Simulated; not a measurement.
Input and command of a calculation (plane waves; scalar-relativistic PAW potentials unless the input names others):

```yaml
crystal:
  lattice:
    - [3.4825426281, 0.0, 0.0]
    - [-1.7412713141, 3.0159703857, 0.0]
    - [0.0, 0.0, 14.0191538071]
  atoms:
    - { symbol: Te, position: [0.3333332775, 0.6666667225, 0.3817760276] }
    - { symbol: Te, position: [0.6666667225, 0.3333332775, 0.6182239724] }
    - { symbol: Te, position: [0.6666667225, 0.3333332775, 0.8817760276] }
    - { symbol: Te, position: [0.3333332775, 0.6666667225, 0.1182239724] }
    - { symbol: W, position: [0.3333333892, 0.6666666108, 0.75] }
    - { symbol: W, position: [0.6666666108, 0.3333333892, 0.25] }
basis:
  ecutwfc: 420
kpoints:
  mp_grid: { grid: [12, 12, 2] }
hamiltonian:
  xc: pbe
  dispersion: d3bj
scf:
  max_iter: 80
output:
  forces: true
  eigenvalues: true
  stress: true
relax:
  adjacent_minimum: "off"
  f_tol: 0.008
  max_steps: 40
  cell: { stress_tol: 0.015, fix: [c, angles] }
```

```bash
dft run input.yaml --threads 1 --pin off --max-ram 2560MiB --backend cpu --events-out ev --progress --plain --runs-dir out
```

Task: Will this input run?

Result: The program refuses it, because of no occupation method (scf.occupations: {"method": "gaussian", "width": 0.02} → not typed). With the sound run's settings it is accepted.

Abridged log:
```
Error: YAML parse error: `scf.occupations.method` is required: fixed only where the cell keeps a band gap throughout the run, explicit beside scf.occupations.values (under evaluate: without them), else a smearing such as fermi_dirac (scf.occupations.width is optional; its entry in the input reference gives the default)
```